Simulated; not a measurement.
Level of theory: DFT, PBEsol, PAW with the program's default frozen-core files, scalar-relativistic.

Each compound is held at the geometry listed; prototypes and MP cells needn't be known phases (conventional cell, sites, settings):

LuN: Fm-3m, a = 4.72 Å, b = 4.72 Å, c = 4.72 Å, α = 90.00°, β = 90.00°, γ = 90.00°; Lu 4a (0.000 0.000 0.000), N 4b (0.500 0.000 0.000); MP-relaxed cell mp-1102; 12×12×12 k mesh, smearing 0.05 eV, no spin
LuSb: Fm-3m, a = 6.08 Å, b = 6.08 Å, c = 6.08 Å, α = 90.00°, β = 90.00°, γ = 90.00°; Lu 4a (0.000 0.000 0.000), Sb 4b (0.500 0.000 0.000); MP-relaxed cell mp-516; 12×12×12 k mesh, smearing 0.03 eV, no spin
LuSe: Fm-3m, a = 5.58 Å, b = 5.58 Å, c = 5.58 Å, α = 90.00°, β = 90.00°, γ = 90.00°; Lu 4a (0.000 0.000 0.000), Se 4b (0.500 0.000 0.000); COD 1538176, reported; 9×9×9 k mesh, smearing 0.02 eV, no spin
LuTe: Fm-3m, a = 5.96 Å, b = 5.96 Å, c = 5.96 Å, α = 90.00°, β = 90.00°, γ = 90.00°; Lu 4a (0.000 0.000 0.000), Te 4b (0.500 0.000 0.000); COD 1538178, reported; 12×12×12 k mesh, smearing 0.03 eV, no spin

Semilocal functionals give too small gaps and can close them; gaps under 0.4 eV may also close off the mesh.

Spin–orbit coupling is left out, though it moves levels of the heavy atoms by tenths of an eV or more.

(1) Order by the Bader charge on Lu, lowest value first.
A. LuSb (Fm-3m)
B. LuTe (Fm-3m)
C. LuN (Fm-3m)
D. LuSe (Fm-3m)

Answers

(1) B (+1.45 e), D (+1.53 e), A (+1.55 e), C (+1.83 e).

Timing: 4 timed runs behind this (inputs of 2 atoms) needed 12 to 23 s of wall time each, on one thread of various Arm Neoverse and Intel Xeon processors (where recorded). Launch command of the longest: `dft run input.yaml --threads 1 --pin off --max-ram 3072MiB --backend cpu --events-out ev --progress --plain --runs-dir out`. Some hosts were shared, so the times are rough. The program was a development build.
